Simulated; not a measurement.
Crystal: InF3.

```
In F
1.0
     2.60214    1.50235    4.90751
    -2.60214    1.50235    4.90751
     0.00000   -3.00469    4.90751
In F
2 6
Direct
  0.50000 0.50000 0.50000
  0.00000 0.00000 0.00000
  0.60429 0.89571 0.25000
  0.10429 0.75000 0.39571
  0.75000 0.39571 0.10429
  0.39571 0.10429 0.75000
  0.25000 0.60429 0.89571
  0.89571 0.25000 0.60429
```

The cell comes from a database or a generator and needn't be the stable form of this composition.

Base run:

| Quantity | Value |
| --- | --- |
| Program | unnamed code |
| Functional | PBE0 |
| Potentials or basis | built-in PAW |
| Cutoff | 420 eV |
| Density cutoff | 1680 eV |
| k mesh | 4 × 4 × 4 |
| Occupations | fixed |
| Spin | no spin polarisation |

Its results: band gap on the k mesh 7.19 eV, indirect (least direct gap 7.20 eV); largest force 0.143 eV/Å.

Task: The run is repeated on the same cell with these changes: functional from PBE0 to HSE06; level from pbe0 to hse06. What comes out?

Result: Band gap on the k mesh 6.44 eV, indirect (least direct gap 6.44 eV); largest force 0.139 eV/Å.

Caveats: spin-orbit coupling is left out, which moves the levels of the heavy elements; the PAW data sets come from PBE, with cores solved anew for the run's functional, which leaves a small shift of forces and pressure.

Not every run made on this cell is shown here.

Wall-clock times with 8 atoms in the input: PBE0 band structure, 48 s; HSE06 band structure, 52 s. They ran on one NVIDIA H100 GPU, with 2 threads of AMD EPYC 7R13 (Zen 3). Each time covers all that its run computed. The hosts were shared, so the times are rough. The program was a development build.
